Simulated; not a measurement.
Eu2O3:

```
Eu O
1.0
     3.78830    0.00000    0.00000
    -1.89415    3.28076    0.00000
     0.00000    0.00000    5.82084
Eu O
2 3
Direct
  0.33333 0.66667 0.24244
  0.66667 0.33333 0.75756
  0.33333 0.66667 0.65110
  0.66667 0.33333 0.34890
  0.00000 0.00000 0.00000
```

Measurements of this composition are mostly on another form, of space group No. 206.

Base run:

| Item | Value |
| --- | --- |
| Program | unnamed code |
| Functional | PBEsol |
| Potentials or basis | built-in PAW |
| Cutoff | 420 eV (not typed: the program's choice for these potentials) |
| k mesh | 8 × 8 × 5 |
| Occupations | fermi-dirac, width 0.05 eV |
| Spin | no spin polarisation |

Its results: band gap on the k mesh none (metal or under the smearing width); pressure -12.2 GPa; largest force 0.665 eV/Å.

The run is repeated on the same cell with these changes: k mesh from 8 × 8 × 5 to 6 × 6 × 4; spin from no spin polarisation to non-collinear spin, random start. What comes out?

Band gap on the k mesh none (metal or under the smearing width); pressure -4.7 GPa; net moment 12.00 μB per cell; largest force 0.267 eV/Å.

Several settings changed at once, so the effect can't be laid on one alone.

Caveats: without U or exact exchange the f levels are misplaced, which can close gaps and shift moments and volumes; the PAW data sets come from PBE, with cores solved anew for the run's functional, which leaves a small shift of forces and pressure; spin-orbit coupling is left out, which moves the levels of the heavy elements (some runs); the starting moments weren't kept (some runs).

Of two timed runs behind this (PBEsol single point; inputs of 5 atoms), the shorter took 4.2 s of wall time and the longer 83 s, on 2 threads of Arm Neoverse V2. Launch command: `dft run input.yaml --threads 2 --pin off --max-ram 5632MiB --backend cpu --events-out ev --progress --plain --runs-dir out`. The hosts were shared with other jobs. The program was a development build.
